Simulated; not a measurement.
The system is GaGeTe.

```
Te Ge Ga
1.0
     2.03608    1.17553   12.00491
    -2.03608    1.17553   12.00491
     0.00000   -2.35107   12.00491
Te Ge Ga
2 2 2
Direct
  0.88637 0.88637 0.88637
  0.11363 0.11363 0.11363
  0.67776 0.67776 0.67776
  0.32224 0.32224 0.32224
  0.74541 0.74541 0.74541
  0.25459 0.25459 0.25459
```

The cell is a database's computed one.

Base run:

```yaml
Program: an electronic-structure code
Functional: LDA
Potentials_or_basis: all-electron LAPW, scalar-relativistic
Cutoff: 299 eV (chosen from the basis error)
Basis_error_allowed: 0.002 eV/atom
k_mesh: 8 × 8 × 8
Occupations: fermi-dirac, width 0.05 eV
Spin: no spin polarisation
```

Its results: band gap on the k mesh 0.11 eV, direct; pressure -2.1 GPa; largest force 0.130 eV/Å.

Question: The run is repeated on the same cell with these changes: functional from LDA to r2SCAN. What comes out?

Answer: Band gap on the k mesh 0.60 eV, direct; pressure -0.1 GPa; largest force 0.012 eV/Å.

r2SCAN gives the wider gap, since meta-GGAs in the generalised Kohn-Sham scheme recover part of the derivative discontinuity.

Caveats: spin-orbit coupling is left out, which moves the levels of the heavy elements.

A k mesh can miss the band edges.

Wall times with 6 atoms in the input: LDA band structure, 21 s; r2SCAN band structure, 23 s. They ran on 4 threads of AMD EPYC 9R45 (Zen 5). The times give a sense of scale, and aren't a controlled comparison. The hosts were shared with other jobs. The program was a development build.
